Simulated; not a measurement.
Input and command of a plane-wave DFT calculation:

```yaml
crystal:
  lattice:
    - [3.7815694918, 0.0, 0.0]
    - [-1.8907847459, 3.2749352461, 0.0]
    - [0.0, 0.0, 6.0556370082]
  atoms:
    - { symbol: Cu, position: [0.3333333333, 0.6666666667, 0.0084485758] }
    - { symbol: Cu, position: [0.6666666667, 0.3333333333, 0.5084485758] }
    - { symbol: Cl, position: [0.3333333333, 0.6666666667, 0.3765514242] }
    - { symbol: Cl, position: [0.6666666667, 0.3333333333, 0.8765514242] }
basis:
  ecutwfc: 420
kpoints:
  mp_grid: { grid: [9, 9, 6] }
hamiltonian:
  xc: pbesol
scf:
  occupations: { method: gaussian, width: 0.02 }
output:
  forces: true
  stress: true
  eigenvalues: true
relax:
  adjacent_minimum: "off"
  f_tol: 0.01
  max_steps: 50
  cell: { fix: [a, b, gamma], stress_tol: 0.1 }
```

```bash
dft run input.yaml --threads 4 --pin off --max-ram 10240MiB --backend cpu --events-out ev --progress --plain --runs-dir out
```

Processor: Intel(R) Xeon(R) 6975P-C (Granite Rapids), 4 threads, on a host shared with other jobs.

Task: Estimate time, memory and problem size.

Result: About 8.4 s on 4 threads of Intel(R) Xeon(R) 6975P-C (Granite Rapids), on a shared host, peak memory 0.45 GiB. It solves 32 bands at 48 k points (the mesh reduced by the symmetry that the task leaves, which can be less than the crystal's) with about 1461 plane waves (on the last cell), in 31 SCF iterations over 5 ionic steps.
